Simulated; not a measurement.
InAgS2 (started from an entry of an open crystallographic database) was relaxed with 3 functionals in a plane-wave code, cell and atoms free, the symmetry of the start kept (meshes: PBE 8×8×8, r2SCAN 8×8×8, PBEsol 8×8×8). No spin polarisation and no zero-point or thermal motion.

The r2SCAN result:
```xyz
4
Lattice="1.8938 1.0934 6.4232 -1.8938 1.0934 6.4232 0.0000 -2.1867 6.4232" Properties=species:S:1:pos:R:3 pbc="T T T"
In    0.0000    0.0000    0.0000
Ag    0.0000    0.0000    9.6348
S     0.0000    0.0000   14.3409
S     0.0000    0.0000    4.9287
```

Space group R-3m (No. 166), trigonal; conventional cell a = 3.788 Å, c = 19.270 Å, 19.95 Å³ an atom. In has 6 S at 2.65 Å; Ag has 6 S at 2.78 Å; S has 3 In at 2.65 Å and 3 Ag at 2.78 Å.

Task: Order the functionals by the relaxed volume, smallest first.
A. PBEsol
B. r2SCAN
C. PBE

Result: A (19.16 Å³/atom), B (19.95 Å³/atom), C (20.36 Å³/atom).

Task: How does the cell change with PBE?

Result: a = 3.821 Å, c = 19.325 Å; the volume differs by +2.1 % from r2SCAN's. Around In lie 6 S at 2.68 Å; around Ag lie 6 S at 2.79 Å; around S lie 3 In at 2.68 Å and 3 Ag at 2.79 Å.

Task: How does the cell change with PBEsol?

Result: a = 3.760 Å, c = 18.783 Å; the volume differs by -3.9 % from r2SCAN's. In is surrounded by 6 S at 2.64 Å; Ag is surrounded by 6 S at 2.71 Å; S is surrounded by 3 In at 2.64 Å and 3 Ag at 2.71 Å.

Wall times with 4 atoms in the input: PBE band structure, 8.4 s; PBEsol relaxation, 23 s; PBE relaxation, 24 s; r2SCAN relaxation, 61 s. They ran on 2 threads (processor not recorded). Launch command: `dft run input.yaml --threads 2 --pin off --max-ram 2211MiB --backend cpu --events-out ev --progress --plain --runs-dir out`. The times give a sense of scale, and aren't a controlled comparison. The program was a development build.
